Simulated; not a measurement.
A crystal relaxed with r2SCAN+rVV10 has space group P3m1 (No. 156) and a = 3.236 Å, c = 12.767 Å.

```tsv
atom	site	x	y	z
Mo	1b	0.3333	0.6667	0.0507
Mo	1c	0.6667	0.3333	0.5512
Se	1b	0.3333	0.6667	0.6829
Se	1b	0.3333	0.6667	0.4195
Xx	1c	0.6667	0.3333	0.9303
Xx	1c	0.6667	0.3333	0.1710
```

With r2SCAN the valence top lies at Γ and the conduction bottom at K, 0.65 eV higher; the smallest vertical gap, at K, is 0.83 eV. With HSE06 the valence top lies at Γ and the conduction bottom at K, 0.99 eV higher; the smallest vertical gap, at K, is 1.11 eV. With PBE the valence top lies at Γ and the conduction bottom at K, 0.60 eV higher; the smallest vertical gap, at K, is 0.75 eV. Meshes: r2SCAN 12×12×2, HSE06 6×6×2, PBE 12×12×2. r2SCAN's ε∞ is 15.5 along x and y, 6.4 along z.

Q: Which element is Xx?
A. Te
B. S
C. O

A: B. Xx is S: MoSeS (P3m1) from a database structure. Around Mo lie 6 S at 2.42 Å; around Mo lie 6 Se at 2.51 Å; around Se lie 3 Mo at 2.51 Å; around S lie 3 Mo at 2.42 Å.

The values are computed, spin-unpolarised, and not measurements.

Spin-orbit coupling is left out.

The meshes of the hybrids are coarse, so their gaps aren't converged to the digits shown.

Time and hardware: 8 timed runs behind this (inputs of 6 atoms) took 1.6 to 70 s of wall time each (median 38 s), on 4 threads of AMD EPYC 9R45 (Zen 5). For example: PBE band structure, 2.6 s; HSE06 single point, 44 s. The times give a sense of scale, and aren't a controlled comparison. The hosts were shared, and the program was a development build.
